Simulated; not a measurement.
# KBH4: checks on the settings of a gradient run

More tests of how the quadrupolar parameters of KBH4 respond to changes of cell, atoms or settings. The cell is a structure deposited in the COD. Its positions were relaxed in an earlier run. Planned: a check of symmetry; a check of ecutwfc with width.

Program: an electronic-structure code. Level of theory: DFT, PBE, plane-wave PAW, default files, scalar-relativistic, as far as a step names no other. These are calculated values, not measurements.

### 1 The starting structure

Symmetry: P4_2/nmc, No. 137, tetragonal system. The conventional cell has a = 4.684 Å, b = 4.684 Å, c = 6.571 Å, α = 90.00°, β = 90.00°, γ = 90.00°. Around K (site symmetry -4m2) lie 12 H at 2.77 to 2.79 Å. B (site symmetry -4m2) is surrounded by 4 H at 1.23 Å. Around H (site symmetry m) lie 1 B at 1.23 Å.

Structure file:

```
CELL_PARAMETERS angstrom
4.68360 0.00000 0.00000
0.00000 4.68360 0.00000
0.00000 0.00000 6.57070
ATOMIC_POSITIONS crystal
K 0.00000 0.00000 0.00000
K 0.50000 0.50000 0.50000
B 0.00000 0.00000 0.50000
B 0.50000 0.50000 0.00000
H 0.50000 0.28574 0.89223
H 0.21426 0.00000 0.39223
H 0.50000 0.71426 0.89223
H 0.78574 0.00000 0.39223
H 0.00000 0.21426 0.60777
H 0.71426 0.50000 0.10777
H 0.00000 0.78574 0.60777
H 0.28574 0.50000 0.10777
```

The earlier run gave: gap on the mesh 6.10 eV, largest force 0.004 eV/Å, pressure 0.7 GPa.

Site by site (atoms counted from 1):

| site | atoms | first shell | V_zz (10²¹ V/m²) | η | C_Q (MHz) |
| --- | --- | --- | --- | --- | --- |
| K | 1, 2 | 12 H at 2.77–2.79 Å | -0.16 | 0.00 | -0.226 (³⁹K) |
| B | 3, 4 | 4 H at 1.23 Å | <0.01 | – | ≈0 (¹¹B) |
| H | 5, 6, 7, 8, … | 1 B at 1.23 Å | 1.75 | 0.00 | 0.121 (²H) |

V_zz is the principal component of the electric field gradient with the largest magnitude, η = (V_xx − V_yy)/V_zz and C_Q = eQV_zz/h. Quadrupole moments are those of Pyykkö's year-2017 table.

### 2 A check on settings: crystal.symmetry = detect: false

Input file input.yaml:

```yaml
crystal:
  lattice:
    - [4.6836, 0.0, 0.0]
    - [0.0, 4.6836, 0.0]
    - [0.0, 0.0, 6.5707]
  atoms:
    - { symbol: K, position: [0.0, 0.0, 0.0] }
    - { symbol: K, position: [0.5, 0.5, 0.5] }
    - { symbol: B, position: [0.0, 0.0, 0.5] }
    - { symbol: B, position: [0.5, 0.5, 0.0] }
    - { symbol: H, position: [0.5, 0.285736513, 0.8922263728] }
    - { symbol: H, position: [0.214263487, 0.0, 0.3922263728] }
    - { symbol: H, position: [0.5, 0.714263487, 0.8922263728] }
    - { symbol: H, position: [0.785736513, 0.0, 0.3922263728] }
    - { symbol: H, position: [0.0, 0.214263487, 0.6077736272] }
    - { symbol: H, position: [0.714263487, 0.5, 0.1077736272] }
    - { symbol: H, position: [0.0, 0.785736513, 0.6077736272] }
    - { symbol: H, position: [0.285736513, 0.5, 0.1077736272] }
  symmetry: { detect: false }
kpoints:
  mp_grid: { grid: [6, 6, 4] }
scf:
  occupations: { method: fermi_dirac, width: 0.02 }
hamiltonian:
  xc: pbe
  pseudopotentials: { kind: paw }
output:
  forces: true
  stress: true
  populations: true
  efg:
    quadrupole_moments_barn: { K: 0.0603, B: 0.04059, H: 0.00285783 }
    contact_densities: true
```

Run with:

```sh
> dft run input.yaml --threads 1 --pin off --max-ram 2560MiB --backend cpu --events-out ev --progress --plain --runs-dir out
```

The log of the run:

```text
Warning: RAYON_NUM_THREADS=1 ignored (pool sized by the plan → 1); use --threads N
Engine: dft, x86_64-unknown-linux-gnu
Pseudopotentials: kind: paw
Pseudopotential: K, paw, valence charge 9, recommended cutoff 420 eV (normal), K.paw
Pseudopotential: B, paw, valence charge 3, recommended cutoff 420 eV (normal), B.paw
Pseudopotential: H, paw, valence charge 1, recommended cutoff 420 eV (normal), H.paw
Functional definition: PBE
  parameter kappa = 0.804
  parameter beta = 0.06672455060314922
  exchange = pbe_x(kappa = kappa, mu = beta*pi^2/3)
  correlation = pbe_c(beta = beta)
Crystal: 12 atoms, lattice volume = 144.136 Å³
Basis set: ecut = 420 eV, 2821 PW (Γ), exchange–correlation on 64×64×90 points (8 copies of the dense FFT grid, shifted against one another)
Bands: 28, of which v1, the nominal top of the filled ones, is band 16 counted from 1 (15 counted from 0)
Symmetry: 1 space group operations
k-points: 76 of 144 (time reversal used)
Non-local potential: K, projectors of the file, l = 0: 3, l = 1: 2, l = 2: 2
Non-local potential: B, projectors of the file, l = 0: 2, l = 1: 2, l = 2: 1
Non-local potential: H, projectors of the file, l = 0: 2, l = 1: 1
PAW form: soft (Blöchl's): semilocal exchange-correlation on the pseudo side does not see the compensation charge
PAW one-centre angular grid: K, 110 points (default); XC on 64 Gauss nodes
PAW one-centre angular grid: B, 110 points (default); XC on 64 Gauss nodes
PAW one-centre angular grid: H, 110 points (default); XC on 64 Gauss nodes
Initial density: superposition of atomic densities (neutral atoms: chi_scale 0, normalization atom), corrected by the library's trained network
Initial wavefunctions: pseudopotential atomic-orbital guess
Functional: x = pbe(κ = 0.804, μ = 0.2195149727645171), c = pbe(β = 0.06672455060314922)
SCF iter   1: F=—  HF=-3519.154974 eV  |F-HF|=—  |Δ(HF+E_count)|=         —  Δρ=4.94e-4  dr2=2.13e-4  ethr=1.77e-3  ⟨swp⟩=7.9  Hψ=12440  notcnv=0  defer=60
preconditioner: auto → Resta (q_TF=auto, 2.123 Å⁻¹)  ε∞=2.2  [insulator: Δε(μ)=6.098 eV  Ē_g=14.843 eV  σ=0.020 eV  W_gap=1.00  n_scr=20 (ndim 8)  ℏωp=16.4 eV  f_vac=0.042  D(μ)=0.00/eV (n_scr^D=0)  ε∞_Penn≈2.2]
SCF iter   2: F=—  HF=-3519.154965 eV  |F-HF|=—  |Δ(HF+E_count)|=   8.66e-6  Δρ=2.84e-4  dr2=5.51e-5  ethr=6.64e-7  ⟨swp⟩=2.1  Hψ=4204  notcnv=0  defer=400
SCF iter   3: F=—  HF=-3519.155303 eV  |F-HF|=—  |Δ(HF+E_count)|=   3.37e-4  Δρ=7.12e-5  dr2=5.08e-6  ethr=1.72e-7  ⟨swp⟩=2.0  Hψ=2660  notcnv=0  defer=400
SCF iter   4: F=—  HF=-3519.155314 eV  |F-HF|=—  |Δ(HF+E_count)|=   1.16e-5  Δρ=2.30e-5  dr2=6.55e-7  ethr=1.59e-8  ⟨swp⟩=2.0  Hψ=2490  notcnv=0  defer=400
iter 5 did not close the SCF: its close was put off for the readings that it lacked (scf_convergence_deferred on its scf_iter line)
SCF iter   5: F=-3519.155316 eV  HF=-3519.155316 eV  |F-HF|=3.91e-8  |Δ(HF+E_count)|=   1.11e-6  Δρ=3.38e-6  dr2=1.60e-8  ethr=2.05e-9  ⟨swp⟩=2.0  Hψ=2809  notcnv=0  defer=400
SCF iter   6: F=-3519.155316 eV  HF=-3519.155316 eV  |F-HF|=2.21e-10  |Δ(HF+E_count)|=   4.31e-8  Δρ=9.73e-7  dr2=1.09e-9  ethr=5.00e-11  ⟨swp⟩=7.4  Hψ=9665  notcnv=0
SCF 1 converged in 6 iterations: F = -3519.155316 eV  dr2 = 1.09e-9
SCF converged after 6 iterations
Free energy (F): -3519.155316 eV
Harris-Foulkes:  -3519.155316 eV  (|F-HF|=2.21e-10)
Internal energy: -3519.155316 eV  (E = F + TS)
E sigma→0 (E₀):  -3519.155316 eV
Fermi energy:    2.095581 eV
--- Per-component energies (eV) ---
  E_band       = -295.229897
  E_kinetic    = 719.866245
  E_local      = -1501.289645  (includes V_loc(G=0)·N_el)
  E_nonlocal   = 60.847816
  E_hartree    = 497.719518
  E_xc         = -408.768552
  E_vxc        = -501.444792  (∫ρ·V_xc dr)
  E_paw        = -1725.411564  (= ΣΔE_a)
  E_vpaw       = -68.637219  (= ΣTr[D̂ρ^β])
  E_aug_tail   = -0.010471  (compensation charges beyond the density's cutoff)
  E_ewald      = -1162.108664
  E_smearing   = -0.000000  (= −TS)
  E_closure    = -0.000000  (closes the sum)
  Σ components = -3519.155316   (vs F -3519.155316, Δ=0.00e0)
--- Forces (eV/Å), atoms counted from 1 ---
  atom   1  K     -0.00000385     0.00000449    -0.00000232
  atom   2  K      0.00000604    -0.00000234     0.00000294
  atom   3  B     -0.00000086     0.00000047     0.00000063
  atom   4  B      0.00000040    -0.00000047    -0.00000084
  atom   5  H      0.00000044    -0.00338651    -0.00223971
  atom   6  H      0.00338346     0.00000032    -0.00223688
  atom   7  H      0.00000041     0.00338643    -0.00223978
  atom   8  H     -0.00338412     0.00000027    -0.00223706
  atom   9  H     -0.00000053     0.00338380     0.00223802
  atom  10  H      0.00338676    -0.00000018     0.00223903
  atom  11  H     -0.00000054    -0.00338359     0.00223802
  atom  12  H     -0.00338616    -0.00000017     0.00223858
  max |Σ_I F_I| component: 2.53e-6 eV/Å
--- Stress (GPa, compression-positive) ---
        0.681509       0.000001       0.000003
        0.000001       0.681514       0.000000
        0.000003       0.000000       0.716056
  P = ⅓ Tr σ = 0.6930 GPa (6.930 kbar)
--- PAW observables at the nuclei: V_zz in 10²¹ V/m², potentials from the cell's mean, atoms counted from 1 ---
  atom   1  K  V_zz =    -0.155018   η = 0.0001   by run symmetry: not_imposed   C_q = -0.2260 MHz
            electrostatic potential = -2060.562959 V   contact ρ = 34766.715901 e/Å³
  atom   2  K  V_zz =    -0.155019   η = 0.0001   by run symmetry: not_imposed   C_q = -0.2260 MHz
            electrostatic potential = -2060.562954 V   contact ρ = 34766.715892 e/Å³
  atom   3  B  V_zz =    +0.000245   η = 0.0065   by run symmetry: not_imposed   C_q = +0.0002 MHz
            electrostatic potential = -319.830110 V   contact ρ = 486.014490 e/Å³
  atom   4  B  V_zz =    +0.000245   η = 0.0050   by run symmetry: not_imposed   C_q = +0.0002 MHz
            electrostatic potential = -319.830098 V   contact ρ = 486.014488 e/Å³
  atom   5  H  V_zz =    +1.754992   η = 0.0031   by run symmetry: not_imposed   C_q = +0.1213 MHz
            electrostatic potential = -37.925637 V   contact ρ = 3.161505 e/Å³
  atom   6  H  V_zz =    +1.754991   η = 0.0031   by run symmetry: not_imposed   C_q = +0.1213 MHz
            electrostatic potential = -37.925629 V   contact ρ = 3.161505 e/Å³
  atom   7  H  V_zz =    +1.754992   η = 0.0031   by run symmetry: not_imposed   C_q = +0.1213 MHz
            electrostatic potential = -37.925633 V   contact ρ = 3.161505 e/Å³
  atom   8  H  V_zz =    +1.754991   η = 0.0031   by run symmetry: not_imposed   C_q = +0.1213 MHz
            electrostatic potential = -37.925635 V   contact ρ = 3.161505 e/Å³
  atom   9  H  V_zz =    +1.754991   η = 0.0031   by run symmetry: not_imposed   C_q = +0.1213 MHz
            electrostatic potential = -37.925639 V   contact ρ = 3.161505 e/Å³
  atom  10  H  V_zz =    +1.754992   η = 0.0031   by run symmetry: not_imposed   C_q = +0.1213 MHz
            electrostatic potential = -37.925632 V   contact ρ = 3.161505 e/Å³
  atom  11  H  V_zz =    +1.754991   η = 0.0031   by run symmetry: not_imposed   C_q = +0.1213 MHz
            electrostatic potential = -37.925636 V   contact ρ = 3.161505 e/Å³
  atom  12  H  V_zz =    +1.754992   η = 0.0031   by run symmetry: not_imposed   C_q = +0.1213 MHz
            electrostatic potential = -37.925629 V   contact ρ = 3.161505 e/Å³
--- Band table (eV; the first three rows and the last of 76) ---
  k-point 0: bands = ["-28.0067", "-27.9994", "-11.5846", "-11.5223", "-11.5223", "-11.4815", "-11.4815", "-11.4798", "-6.9760", "-6.4493", "-2.0680", "-1.3772", "-1.3772", "-1.2462", "-0.9553", "-0.9553", "5.1969", "5.6401", "6.7988", "6.7988", "6.8149", "7.4628", "8.4426", "8.4894", "9.2589", "9.5004", "9.5116", "10.2687"]
  k-point 1: bands = ["-28.0056", "-28.0004", "-11.5760", "-11.5164", "-11.5164", "-11.5024", "-11.4872", "-11.4872", "-6.8667", "-6.4876", "-2.0407", "-1.4586", "-1.3674", "-1.3674", "-0.9820", "-0.9820", "5.1482", "6.1028", "6.2231", "7.1733", "7.1733", "7.4167", "8.5683", "8.8899", "9.3064", "9.3346", "9.8837", "9.8837"]
  k-point 2: bands = ["-28.0030", "-28.0030", "-11.5461", "-11.5461", "-11.5049", "-11.5049", "-11.4985", "-11.4985", "-6.6417", "-6.6417", "-1.8402", "-1.8402", "-1.3560", "-1.3560", "-1.0102", "-1.0102", "5.4918", "5.4918", "6.8236", "6.8236", "7.9472", "7.9472", "8.6706", "8.6707", "8.9049", "8.9049", "9.6008", "9.6008"]
  k-point 75: bands = ["-27.9996", "-27.9996", "-11.5522", "-11.5522", "-11.5522", "-11.5522", "-11.5320", "-11.5320", "-6.3415", "-6.3415", "-1.8173", "-1.8173", "-1.8173", "-1.8173", "-1.4865", "-1.4865", "6.7212", "6.7212", "6.7212", "6.7212", "8.1523", "8.1523", "9.6992", "9.6992", "10.2348", "10.2348", "10.3718", "10.3718"]
--- Löwdin populations: 12 sites ---
  site symbol       q [e]
     0      K      8.0895
     1      K      8.0895
     2      B      3.7347
     3      B      3.7347
     4      H      1.0297
     5      H      1.0297
     6      H      1.0297
     7      H      1.0297
     8      H      1.0297
     9      H      1.0297
    10      H      1.0297
    11      H      1.0297
  spilling = 0.003558 (of n_electrons = 32.000000)
```

Wall time 22 s (1 thread of an x86-64 CPU, shared host); peak memory 0.56 GiB.

State: gap on the mesh 6.10 eV, largest force 0.004 eV/Å, pressure 0.7 GPa.

Against step 1 (V_zz in 10²¹ V/m²):

```
site       atoms  V_zz, PBE relaxed  V_zz, new settings  η, PBE relaxed  η, new settings
   K        1, 2              -0.16               -0.16            0.00             0.00
   B        3, 4              <0.01               <0.01               –                –
   H  5, 6, 7, …               1.75                1.75            0.00             0.00
```

The sizes of the gradients above 0.15 moved by less than 0.1 % at any site. The free energy stayed within 0.1 meV/atom.

(Continued in part 2 of 2.)
